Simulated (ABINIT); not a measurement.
Crystal: SnSeS.

```
Sn Se S
1.0
     3.76020    0.00000    0.00000
    -1.88010    3.25643    0.00000
     0.00000    0.00000    6.36403
Sn Se S
1 1 1
Direct
  0.33333 0.66667 0.00765
  0.00000 0.00000 0.75771
  0.66667 0.33333 0.23464
```

The cell comes from a database or a generator and needn't be the stable form of this composition.

* Program: ABINIT 10.8.3 (patched build)
* Task: single point
* Functional: PBE
* Potentials or basis: JTH PAW PBE v2.0
* Cutoff: 599 eV
* k mesh: 8 × 8 × 4
* Occupations: fermi-dirac, width 0.05 eV
* Spin: no spin polarisation

On this cell: pressure 1.9 GPa; largest force 0.263 eV/Å; band gap on the k mesh 0.99 eV, indirect (least direct gap 1.40 eV).

The same run follows on a disturbed copy (atoms moved at random, drawn with an rms of 0.05 Å):

```
CELL_PARAMETERS angstrom
3.76020 0.00000 0.00000
-1.88010 3.25643 0.00000
0.00000 0.00000 6.36403
ATOMIC_POSITIONS crystal
Sn 0.32492 0.64884 0.00500
Se 0.00258 0.00641 0.75804
S 0.65970 0.32784 0.23482
```

Q: What does the disturbed cell give?

A: The energy moves by +5.9 meV/atom; pressure 2.1 GPa; largest force 0.557 eV/Å; band gap on the k mesh 0.93 eV, indirect (least direct gap 1.38 eV).

Forces on the atoms (eV/Å):
```
Sn  -0.059  0.387  0.354
Se   0.001 -0.316 -0.459
S    0.058 -0.071  0.105
```

Stress tensor (GPa, compression positive):
```
1.72 0.00 0.17
0.00 2.27 0.76
0.17 0.76 2.36
```

Caveats: spin-orbit coupling is left out, which moves the levels of the heavy elements; this functional lacks dispersion, which binds the layers, so the pressure and a relaxed spacing across them are unreliable (some runs).

A k mesh can miss the band edges.

Cost: of two timed runs behind this (PBE single point; inputs of 3 atoms), the shorter took 44 s of wall time and the longer 2.8 min, on one thread of Arm Neoverse V2. Launch command: `abinit run.abi > log 2>&1`. The hosts were shared, so the times are rough.
